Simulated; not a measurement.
**ZrO2 — coordination and ¹⁷O quadrupole coupling**

Cell: a measured structure from the Crystallography Open Database (COD).

Space group P2_1/c (No. 14); a = 5.1477, b = 5.2096, c = 5.3164 Å, β = 99.21°.

```csv
site,Wyckoff,site symmetry,x,y,z
Zr,4e,1,0.2753,0.0399,0.2091
O5,4e,1,0.0680,0.3290,0.3420
O9,4e,1,0.4490,0.7599,0.4780
```

One atom of each set is listed.

Method: Kohn–Sham DFT, PBE, plane waves and PAW (field gradients read without the response of the frozen cores, which leaves them typically 4 to 6 % off), scalar-relativistic, 420 eV cutoff, Γ-centred 5×5×5 k-points, Fermi–Dirac smearing 0.02 eV.

Q(¹⁷O) = -25.58 mb.

(1) Order the O environments from the weakest to the strongest quadrupole coupling.
A. O9: 4 Zr at 2.14–2.26 Å
B. O5: 3 Zr at 2.04–2.18 Å

Results:

(1) A (0.641 MHz, η = 0.75), B (0.760 MHz, η = 0.56).

Like point charges on the first shell alone (each adding as 1/d³) would give the same order.

At this cell the principal stresses reach 5 GPa in size with PBE, which can matter for small gradients. The largest force is 0.3 eV/Å, so the atoms aren't at the calculated equilibrium and relaxing them would move these values. Without spin–orbit coupling (the program notes it for Zr) the gradients can shift by some per cent, and by up to a factor of two, as the program warns.

Cost: the run behind this (12 atoms in its input) needed 11 s of wall time on one thread of Intel Xeon 6975P-C (Granite Rapids), with a peak memory of 0.59 GiB. Command: `dft run input.yaml --threads 1 --pin off --max-ram 3072MiB --backend cpu --events-out ev --progress --plain --runs-dir out`. The host was shared with other jobs. The program was a development build.
